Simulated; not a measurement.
Runs of the program on CdH2O2. The structure is trigonal, space group P-3m1 (No. 164). The conventional cell has a = 3.516 Å, b = 3.516 Å, c = 4.643 Å, α = 90.00°, β = 90.00°, γ = 120.00°. Cd (site symmetry -3m) has 6 O at 2.32 Å as nearest neighbours. O (site symmetry 3m) has 1 H at 0.97 Å as nearest neighbours. H (site symmetry 3m) is surrounded by 1 O at 0.97 Å. The cell comes from a database or a generator and needn't be the stable form of this composition.

```csv
cell,target pressure (GPa),gap on the mesh (eV),pressure (GPa)
relaxed,-,(a),0.0
relaxed to 10 GPa,10,1.77,10.0
relaxed to 5 GPa,5,1.74,5.0
relaxed to 2 GPa,2,1.72,2.0
```

Alike in all rows: task relaxation of cell and atoms; level PBE; potentials or basis built-in PAW; no spin polarisation; k mesh 7 × 7 × 5; cutoff (eV) 420; smearing fermi-dirac 0.05 eV.

Q: Fill in the values left out.

A: (a) 1.71.

Caveats: odd divisions of the mesh miss points on the zone boundary, where band edges often lie, so the gap on the mesh can be too wide; the plane-wave basis is chosen anew once the cell has moved, so the energies of steps on either side of that aren't comparable.

A k mesh can miss the band edges, and the runs leave out spin-orbit coupling on Cd.

Cost: 4 timed runs behind this (PBE cell relaxation; inputs of 5 atoms) took 8.8 to 14 s of wall time each, on 2 threads of Arm Neoverse V2. Launch command: `dft run input.yaml --threads 2 --pin off --max-ram 5632MiB --backend cpu --events-out ev --progress --plain --runs-dir out`. The hosts were shared, so the times are rough. The program was a development build.
